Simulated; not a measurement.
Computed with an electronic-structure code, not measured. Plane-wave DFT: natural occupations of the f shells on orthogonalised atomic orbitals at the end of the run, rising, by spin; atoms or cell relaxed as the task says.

```
cell
1.0
    -5.0263    5.0263    0.0000
     5.0263    5.0263    0.0000
     0.0000    0.0000   -7.3717
Eu Si O
1 7 16
Direct
  0.5000 0.0000 0.5006
  0.0000 0.0000 0.0794
  0.0000 0.5000 0.4998
  0.5000 0.5000 0.9209
  0.7147 0.3001 0.2309
  0.1997 0.2154 0.7692
  0.2853 0.6999 0.2309
  0.8003 0.7846 0.7692
  0.5190 0.2451 0.3263
  0.0983 0.1691 0.9626
  0.1715 0.5584 0.3665
  0.6067 0.6584 0.7966
  0.6696 0.4021 0.0374
  0.0581 0.3290 0.6339
  0.1582 0.8930 0.2035
  0.7463 0.9801 0.6728
  0.8418 0.1070 0.2035
  0.2537 0.0199 0.6728
  0.3304 0.5979 0.0374
  0.9419 0.6710 0.6339
  0.8285 0.4416 0.3665
  0.3933 0.3416 0.7966
  0.4810 0.7549 0.3263
  0.9017 0.8309 0.9626
```

Starting moments (μB): Eu 6; others 0.

cell charge: -1 e
spin: collinear
scf start: searched state
lower state search: off
functional: PBE
wave cutoff: 420 eV
k mesh: 2, 2, 2
k shift: 0.5, 0.5, 0.5 mesh steps
gaussian smearing: 0.02 eV
task: relax atoms

```json
{"hubbard element": "Eu", "hubbard shell": "f", "hubbard u eff (eV)": "6"}
```

Task: How are the f shells occupied at the end?

Result: 

```
shell atom  shell element  shell spin  shell occupation 1 (e)  shell occupation 2 (e)  shell occupation 3 (e)  shell occupation 4 (e)  shell occupation 5 (e)  shell occupation 6 (e)  shell occupation 7 (e)
         1             Eu          up                    0.05                    0.99                    0.99                    0.99                    0.99                    0.99                       1
         1             Eu        down                    0.01                    0.01                    0.01                    0.01                    0.01                    0.01                    0.02
```

Caveats: occupations loosely converged; open f or d shells may hold a state above the lowest; the supercell is small.

Timing: 5 timed runs behind this needed 0.85 to 35 s of wall time each (median 8.7 s), on 8 threads of Arm Neoverse V1. Of these: PBE single point (24 atoms), 0.85 s; PBE cell relaxation (6 atoms), 8.7 s; PBE+U relaxation (24 atoms), 30 s; PBE phonon run, 35 s. Launch command: `dft run input.yaml --threads 8 --pin off --max-ram 16384MiB --backend cpu --events-out ev --progress --plain --runs-dir out`. Each time covers all that its run computed. The hosts were shared, and the program was a development build.
